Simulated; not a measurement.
# CdTe (F-43m), ideal shear of a crystal plane

Method: DFT PBE, scalar-relativistic, plane waves, PAW. Settings: plane waves to 420 eV, k-mesh 8×8×3 (Γ-centred), Gaussian smearing 0.05 eV. No spin polarisation. Energies are free energies at this smearing, counted from the undisturbed cell; pressure is positive in compression.

The undisturbed cell (relaxed at this level):

```
Cd Te
1.0
     3.30869   -3.30869    0.00000
     3.30869    0.00000   -3.30869
     6.61737    6.61737    6.61737
Cd Te
3 3
Direct
  0.66667 0.66667 0.12503
  0.00000 0.00000 0.79170
  0.33333 0.33333 0.45837
  0.66667 0.66667 0.87503
  0.00000 0.00000 0.54170
  0.33333 0.33333 0.20837
```

The cut lies on the cell's a–b face, a (1 -1 1) plane (indices in the standard cell, whose axes needn't be the Cartesian ones shown) of area 18.96 Å², between layers 2.87 Å apart. Vector c is tilted by f times 1·a + 1·b (length 8.105 Å) with the atoms' Cartesian places fixed: one unrelaxed fault a cell. The traction is dγ/du, the slope of γ against the slip u in Å.

```csv
f,γ (mJ/m²),traction (GPa)
0.0000,0,0.0
0.0833,61,1.9
0.1667,267,3.9
0.2500,531,3.3
0.3333,649,0.0
0.4167,575,-1.7
0.5000,480,-0.9
0.5833,462,0.3
0.6667,484,0.0
0.8333,224,-3.1
```

**Question.** Read off the first barrier and the stress needed to climb it, and compare with Frenkel's sinusoid.

**Answer.** The first sampled maximum lies at f = 0.333, a slip of 2.70 Å, with γ ≈ 649 mJ/m², which stands in for the unstable fault energy γ_us, and the steepest sampled slope before it is 3.9 GPa. A sinusoid γ = γ_us sin²(πu/λ) with its maximum there has λ = 5.40 Å and a largest slope πγ_us/λ = 3.8 GPa (1 mJ/m² per Å = 0.01 GPa). The stand-in is too high: a rotation axis of order three or more passes through this point, so the curvature is the same in every direction of the plane and the point is a peak of the γ-surface, which slip goes round.

**Question.** Is there a metastable fault on this line?

**Answer.** The samples dip to a local minimum of 462 mJ/m² at f = 0.583. It lies off the rotation axes, between two maxima that lie on them, so it is most likely the pass between two peaks of the γ-surface: a saddle for slip across the line, a better estimate of γ_us, and no metastable fault.

The cut is rigid; relaxing the faces lowers these energies and usually the stresses.

Cost: 10 runs of about 13 core-minutes in all, on AMD EPYC 7R43 (Zen 3) (shared hosts).